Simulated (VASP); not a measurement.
# CsBr (Pm-3m) in VASP: a series of runs

The runs below take CsBr through single point, with PBE.

All numbers are computed with VASP 6.6.1; they aren't measurements. Logs are shortened: lines on timing, memory, paths and dates and some standing lists are left out, and cuts for length are marked.

### 1 Starting point

The structure is cubic, space group Pm-3m (No. 221). Conventional cell: a = 4.326 Å, b = 4.326 Å, c = 4.326 Å, α = 90.00°, β = 90.00°, γ = 90.00°. Cs (site symmetry m-3m) is surrounded by 8 Br at 3.75 Å. Br (site symmetry m-3m) is surrounded by 8 Cs at 3.75 Å.

The cell comes from a database or a generator and needn't be the stable form of this composition.

### 2 Single point, PBE

File INCAR:

```
PREC = Accurate ; ENCUT = 400
EDIFF = 1E-6 ; ISMEAR = 0
SIGMA = 0.05 ; LREAL = False
LASPH = True ; NELM = 100
ALGO = Normal ; ISIF = 2
LWAVE = False ; LCHARG = False
GGA = PE ; NBANDS = 15
ADDGRID = False
```

File KPOINTS:

```
regular mesh
0
Gamma
  2 2 2
```

File POSCAR:

```
CsBr
1.0
    4.3256222200      0.0000000000      0.0000000000
    0.0000000000      4.3256222200      0.0000000000
    0.0000000000      0.0000000000      4.3256222200
Cs Br
1 1
Direct
    0.0000000000      0.0000000000      0.0000000000
    0.5000000000      0.5000000000      0.5000000000
```

Potentials or basis: VASP PAW PBE potentials, release 64 (Cs_sv, Br).

Launch:

```bash
> cat potpaw_PBE.64/Cs_sv/POTCAR potpaw_PBE.64/Br/POTCAR > POTCAR
> mpirun -np 1 vasp_std > vasp.out
```

OUTCAR:

```text
PREC = Accurate
   ENCUT = 400
   EDIFF = 1E-6
   ISMEAR = 0
   LREAL = False
   LASPH = True
   NELM = 100
   ISIF = 2
   GGA = PE

 Found      4 irreducible k-points:

 Following reciprocal coordinates:
            Coordinates               Weight
  0.000000  0.000000  0.000000      1.000000
  0.500000  0.000000  0.000000      3.000000
  0.500000  0.500000  0.000000      3.000000
  0.500000  0.500000  0.500000      1.000000
   k-points           NKPTS =      4   k-points in BZ     NKDIM =      4   number of bands    NBANDS=     15
   number of dos      NEDOS =    301   number of ions     NIONS =      2
   total plane-waves  NPLWV =  21952
   dimension x,y,z NGX =    28 NGY =   28 NGZ =   28
   dimension x,y,z NGXF=    56 NGYF=   56 NGZF=   56
   ions per type =               1   1
   NGX,Y,Z   is equivalent  to a cutoff of  10.76, 10.76, 10.76 a.u.
   NGXF,Y,Z  is equivalent  to a cutoff of  21.52, 21.52, 21.52 a.u.
 SYSTEM =  unknown system
   PREC   = accura    normal or accurate (medium, high low for compatibility)
   ISTART =      0    job   : 0-new  1-cont  2-samecut
   ICHARG =      2    charge: 1-file 2-atom 10-const
   ISPIN  =      1    spin polarized calculation?
   LNONCOLLINEAR =      F non collinear calculations
   LSORBIT =      F    spin-orbit coupling
   LASPH  =      T    aspherical Exc in radial PAW
   ENCUT  =  400.0 eV  29.40 Ry    5.42 a.u.   7.05  7.05  7.05*2*pi/ulx,y,z
   NELM   =    100;   NELMIN=  2; NELMDL= -5     # of ELM steps
   EDIFF  = 0.1E-05   stopping-criterion for ELM
   LREAL  =      F    real-space projection
   EDIFFG = 0.1E-04   stopping-criterion for IOM
   NSW    =      0    number of steps for IOM
   IBRION =     -1    ionic relax: 0-MD 1-quasi-New 2-CG
   NFREE  =      0    steps in history (QN), initial steepest desc. (CG)
   ISIF   =      2    stress and relaxation
   ISYM   =      2    0-nonsym 1-usesym 2-fastsym
   POTIM  = 0.5000    time-step for ionic-motion
   TEBEG  =    0.0;   TEEND  =   0.0 temperature during run
   PSTRESS=    0.0 pullay stress
   NELECT =      16.0000    total number of electrons
   NUPDOWN=      -1.0000    fix difference up-down
   EMIN   =  10.00;   EMAX   =-10.00  energy-range for DOS
   EFERMI =   0.00;   METHOD = LEGACY
   ISMEAR =     0;   SIGMA  =   0.05  broadening in eV -4-tet -1-fermi 0-gaus
   EFERMI_NEDOS =   21; number of points for ismear=-14 and -15
   IALGO  =     38    algorithm
   IMIX   =      4    mixing-type and parameters
     AMIX     =   0.40;   BMIX     =  1.00
     AMIX_MAG =   1.60;   BMIX_MAG =  1.00
  volume/ion in A,a.u.               =      40.47       273.09
  Fermi-wavevector in a.u.,A,eV,Ry     =   0.953673  1.802181 12.374397  0.909493
  Thomas-Fermi vector in A             =   2.082350
   LORBIT       =      0    0 simple, 1 ext, 2 COOP (PROOUT), +10 PAW based schemes
   GGA     = PE    functional components
   LHFCALC =     F    Hartree Fock is set to
   AEXX    =    0.0000 exact exchange contribution
   IVDW    =     0    specifies the selected vdW correction
   LEPSILON=     F    determine dielectric tensor
   LRPA    =     F    only Hartree local field effects (RPA)
 non-spin polarized calculation
 Gauss-broadening in eV      SIGMA  =   0.05
  energy-cutoff  :      400.00
  volume of cell :       80.94
 maximum number of plane-waves:      1492
   NGX = 15   NGY = 15   NGZ = 15

 number of electron      16.0000003 magnetization

 Free energy of the ion-electron system (eV)
  ---------------------------------------------------
  ext. energy  EPLUGINS =         0.00000000
  ---------------------------------------------------
  free energy    TOTEN  =        -5.86669842 eV

  energy without entropy =       -5.86669842  energy(sigma->0) =       -5.86669842

 E-fermi :  -0.1139     XC(G=0):  -7.9249

 val. band max:       -0.3384572955   @ k =   0.5000   0.5000   0.0000
 cond. band min:       4.0149730259   @ k =   0.0000   0.0000   0.0000
 fundamental gap:      4.3534303214
 Fermi energy:        -0.1139340651

 k-point     1 :       0.0000    0.0000    0.0000
  band No.  band energies     occupation
      1     -20.2643      2.00000
      2     -12.6540      2.00000
      3      -6.8698      2.00000
      4      -6.8698      2.00000
      5      -6.8698      2.00000
      6      -0.3506      2.00000
      7      -0.3506      2.00000
      8      -0.3506      2.00000
      9       4.0150      0.00000
     10       4.5236      0.00000
     11       4.5236      0.00000
     12       8.5984      0.00000
     13       8.5984      0.00000
     14       8.5984      0.00000
     15      11.5961      0.00000

 k-point     2 :       0.5000    0.0000    0.0000
  band No.  band energies     occupation
      1     -20.2170      2.00000
      2     -12.6670      2.00000
      3      -7.2293      2.00000
      4      -6.7753      2.00000
      5      -6.7753      2.00000
      6      -1.6278      2.00000
      7      -0.5421      2.00000
      8      -0.5421      2.00000
      9       5.4861      0.00000
     10       6.7734      0.00000
     11       7.2262      0.00000
     12       7.9502      0.00000
     13       8.3548      0.00000
     14       8.3548      0.00000
     15       9.2768      0.00000

 k-point     3 :       0.5000    0.5000    0.0000
  band No.  band energies     occupation
      1     -20.1760      2.00000
      2     -12.5559      2.00000
      3      -7.4102      2.00000
      4      -7.4102      2.00000
      5      -6.7156      2.00000
      6      -0.9199      2.00000
      7      -0.9199      2.00000
      8      -0.3385      2.00000
      9       4.8270      0.00000
     10       5.0761      0.00000
     11       6.7775      0.00000
     12       6.7775      0.00000
     13      10.5301      0.00000
     14      10.5399      0.00000
     15      10.5399      0.00000

 k-point     4 :       0.5000    0.5000    0.5000
  band No.  band energies     occupation
      1     -20.1372      2.00000
      2     -12.4835      2.00000
      3      -7.2472      2.00000
      4      -7.2472      2.00000
      5      -7.2472      2.00000
      6      -1.4719      2.00000
      7      -1.4719      2.00000
      8      -1.4719      2.00000
      9       7.7951      0.00000
     10       7.7951      0.00000
     11       7.7951      0.00000
     12       8.6380      0.00000
     13       8.6380      0.00000
     14       8.6380      0.00000
     15      10.7170      0.00000

------------------------ aborting loop because EDIFF is reached ----------------------------------------

  FORCE on cell =-STRESS in cart. coord.  units (eV):
  Direction    XX          YY          ZZ          XY          YZ          ZX
  --------------------------------------------------------------------------------------
  -------------------------------------------------------------------------------------
  Total        0.7127940      0.7127940      0.7127940      0.0000000      0.0000000     -0.0000000
  in kB       14.1100599     14.1100599     14.1100599      0.0000000      0.0000000     -0.0000000
  external PRESSURE =      14.1100599 kB  Pullay stress =       0.0000000 kB

 VOLUME and BASIS-vectors are now :
 -----------------------------------------------------------------------------
  energy-cutoff  :      400.00
  volume of cell :       80.94
      direct lattice vectors                 reciprocal lattice vectors
     4.325622220  0.000000000  0.000000000     0.231180614  0.000000000  0.000000000
     0.000000000  4.325622220  0.000000000     0.000000000  0.231180614  0.000000000
     0.000000000  0.000000000  4.325622220     0.000000000  0.000000000  0.231180614

 POSITION                                       TOTAL-FORCE (eV/Angst)
 -----------------------------------------------------------------------------------
      0.00000      0.00000      0.00000         0.000000      0.000000      0.000000
      2.16281      2.16281      2.16281         0.000000      0.000000      0.000000
 -----------------------------------------------------------------------------------
    total drift:                                0.000000      0.000000      0.000000

  FREE ENERGIE OF THE ION-ELECTRON SYSTEM (eV)
  ---------------------------------------------------
  free  energy   TOTEN  =        -5.8666984239 eV

  energy  without entropy=       -5.8666984239  energy(sigma->0) =       -5.86669842
```

It took 6.2 s on 1 thread of AMD EPYC 7R43 (Zen 3), shared host; peak memory 0.11 GiB.

These settings aren't checked as converged: the numbers below hold their error.

What came out:

```yaml
Free_energy: -5.8667 eV
Pressure: 1.4 GPa
Band_gap_on_the_k_mesh: 4.35 eV, indirect (least direct gap 4.37 eV)
```

Caveat: the k mesh is coarse (spacing up to 0.73 Å⁻¹), so the values aren't converged; spin-orbit coupling is left out, which moves the levels of the heavy elements.

### 3 Single point, PBE

Edit INCAR of step 2 so:

```diff
@@ -1,2 +1,2 @@
-PREC = Accurate ; ENCUT = 400
+PREC = Accurate ; ENCUT = 200
 EDIFF = 1E-6 ; ISMEAR = 0
```

File KPOINTS:

```
regular mesh
0
Gamma
  3 3 3
```

POSCAR is that of step 2.

Potentials or basis: VASP PAW PBE potentials, release 64 (Cs_sv, Br).

Launch:

```bash
> cat potpaw_PBE.64/Cs_sv/POTCAR potpaw_PBE.64/Br/POTCAR > POTCAR
> mpirun -np 1 vasp_std > vasp.out
```

OUTCAR:

```text
PREC = Accurate
   ENCUT = 200
   EDIFF = 1E-6
   ISMEAR = 0
   LREAL = False
   LASPH = True
   NELM = 100
   ISIF = 2
   GGA = PE

 Found      4 irreducible k-points:

 Following reciprocal coordinates:
            Coordinates               Weight
  0.000000  0.000000  0.000000      1.000000
  0.333333  0.000000  0.000000      6.000000
  0.333333  0.333333  0.000000     12.000000
  0.333333  0.333333  0.333333      8.000000
   k-points           NKPTS =      4   k-points in BZ     NKDIM =      4   number of bands    NBANDS=     15
   number of dos      NEDOS =    301   number of ions     NIONS =      2
   total plane-waves  NPLWV =   8000
   dimension x,y,z NGX =    20 NGY =   20 NGZ =   20
   dimension x,y,z NGXF=    40 NGYF=   40 NGZF=   40
   ions per type =               1   1
   NGX,Y,Z   is equivalent  to a cutoff of   7.69,  7.69,  7.69 a.u.
   NGXF,Y,Z  is equivalent  to a cutoff of  15.37, 15.37, 15.37 a.u.
 SYSTEM =  unknown system
   PREC   = accura    normal or accurate (medium, high low for compatibility)
   ISTART =      0    job   : 0-new  1-cont  2-samecut
   ICHARG =      2    charge: 1-file 2-atom 10-const
   ISPIN  =      1    spin polarized calculation?
   LNONCOLLINEAR =      F non collinear calculations
   LSORBIT =      F    spin-orbit coupling
[... 69 lines left out ...]
      8      -0.4174      2.00000
      9       3.9830      0.00000
     10       4.5161      0.00000
     11       4.5161      0.00000
     12       8.6153      0.00000
     13       8.6153      0.00000
     14       8.6153      0.00000
[... 41 lines left out ...]
      2     -12.6603      2.00000
      3      -7.1678      2.00000
      4      -7.1555      2.00000
      5      -7.1555      2.00000
      6      -1.2195      2.00000
      7      -1.2195      2.00000
      8      -1.0146      2.00000
      9       6.2951      0.00000
     10       7.1847      0.00000
     11       7.1847      0.00000
     12       7.6402      0.00000
     13       7.8108      0.00000
     14       7.8108      0.00000
     15      11.7218      0.00000

------------------------ aborting loop because EDIFF is reached ----------------------------------------

  FORCE on cell =-STRESS in cart. coord.  units (eV):
  Direction    XX          YY          ZZ          XY          YZ          ZX
  --------------------------------------------------------------------------------------
  -------------------------------------------------------------------------------------
  Total       -0.2249642     -0.2249642     -0.2249642     -0.0000000      0.0000000     -0.0000000
  in kB       -4.4532628     -4.4532628     -4.4532628     -0.0000000      0.0000000     -0.0000000
  external PRESSURE =      -4.4532628 kB  Pullay stress =       0.0000000 kB

 VOLUME and BASIS-vectors are now :
 -----------------------------------------------------------------------------
  energy-cutoff  :      200.00
  volume of cell :       80.94
      direct lattice vectors                 reciprocal lattice vectors
     4.325622220  0.000000000  0.000000000     0.231180614  0.000000000  0.000000000
     0.000000000  4.325622220  0.000000000     0.000000000  0.231180614  0.000000000
     0.000000000  0.000000000  4.325622220     0.000000000  0.000000000  0.231180614

 POSITION                                       TOTAL-FORCE (eV/Angst)
 -----------------------------------------------------------------------------------
      0.00000      0.00000      0.00000         0.000000      0.000000      0.000000
      2.16281      2.16281      2.16281         0.000000      0.000000      0.000000
 -----------------------------------------------------------------------------------
    total drift:                                0.000000      0.000000      0.000000

  FREE ENERGIE OF THE ION-ELECTRON SYSTEM (eV)
  ---------------------------------------------------
  free  energy   TOTEN  =        -5.9941071091 eV

  energy  without entropy=       -5.9941071091  energy(sigma->0) =       -5.99410711
```

OSZICAR:

```text
N       E                     dE             d eps       ncg     rms          rms(c)
DAV:   1     0.536907795926E+02    0.53691E+02   -0.37558E+03   120   0.436E+02
DAV:   2    -0.269903955225E+01   -0.56390E+02   -0.53156E+02   176   0.117E+02
DAV:   3    -0.623753559164E+01   -0.35385E+01   -0.35328E+01   134   0.327E+01
DAV:   4    -0.625961987751E+01   -0.22084E-01   -0.22083E-01   148   0.303E+00
DAV:   5    -0.625974344963E+01   -0.12357E-03   -0.12357E-03   141   0.222E-01    0.235E+00
DAV:   6    -0.602744179459E+01    0.23230E+00   -0.21767E-01   141   0.239E+00    0.152E+00
DAV:   7    -0.599078506137E+01    0.36657E-01   -0.13360E-01   141   0.182E+00    0.751E-01
DAV:   8    -0.599410113465E+01   -0.33161E-02   -0.13111E-02   127   0.628E-01    0.107E-01
DAV:   9    -0.599400752462E+01    0.93610E-04   -0.14358E-03   141   0.195E-01    0.731E-02
DAV:  10    -0.599410310024E+01   -0.95576E-04   -0.16186E-04   120   0.809E-02    0.146E-02
DAV:  11    -0.599410882757E+01   -0.57273E-05   -0.25336E-05   127   0.281E-02    0.125E-02
DAV:  12    -0.599410690318E+01    0.19244E-05   -0.46609E-06   155   0.111E-02    0.985E-04
DAV:  13    -0.599410710912E+01   -0.20593E-06   -0.22919E-07    60   0.265E-03
   1 F= -.59941071E+01 E0= -.59941071E+01  d E =-.378939E-15
```

stdout:

```text
POSCAR found type information on POSCAR CsBr
 POSCAR found :  2 types and       2 ions
 scaLAPACK will be used
 LDA part: xc-table for (Slater+PW92), standard interpolation
 POSCAR, INCAR and KPOINTS ok, starting setup
 FFT: planning ... GRIDC
 FFT: planning ... GRID_SOFT
 FFT: planning ... GRID
 WAVECAR not read
 entering main loop
```

Wall time 5.5 s (1 thread of AMD EPYC 7R43 (Zen 3), shared host); peak memory 0.08 GiB.

The run converged, but a check on its numbers failed (symmetry, net force, bounds or a known fault of this set-up), so they aren't taken as properties of the crystal.

Caveat: the k mesh is coarse (spacing up to 0.48 Å⁻¹), so the values aren't converged; the cutoff lies under the usual one of these potentials, so the numbers hold a large basis-set error; spin-orbit coupling is left out, which moves the levels of the heavy elements.

### 4 Single point, PBE

Edit INCAR of step 3 so:

```diff
@@ -1,2 +1,2 @@
-PREC = Accurate ; ENCUT = 200
+PREC = Accurate ; ENCUT = 500
 EDIFF = 1E-6 ; ISMEAR = 0
```

File KPOINTS:

```
regular mesh
0
Gamma
  2 2 2
```

POSCAR is that of step 3.

Launch:

```bash
> cat potpaw_PBE.64/Cs_sv/POTCAR potpaw_PBE.64/Br/POTCAR > POTCAR
> mpirun -np 1 vasp_std > vasp.out
```

It took 8.1 s on 1 thread of AMD EPYC 7R43 (Zen 3), shared host; peak memory 0.14 GiB.

The run converged, but some of its settings lie outside the range that counts as converged, so its numbers aren't taken as properties of the crystal.

What came out:

```yaml
Free_energy: -5.8671 eV
Pressure: 1.4 GPa
Band_gap_on_the_k_mesh: 4.35 eV, indirect (least direct gap 4.37 eV)
```

Caveat: the k mesh is coarse (spacing up to 0.73 Å⁻¹), so the values aren't converged; spin-orbit coupling is left out, which moves the levels of the heavy elements.
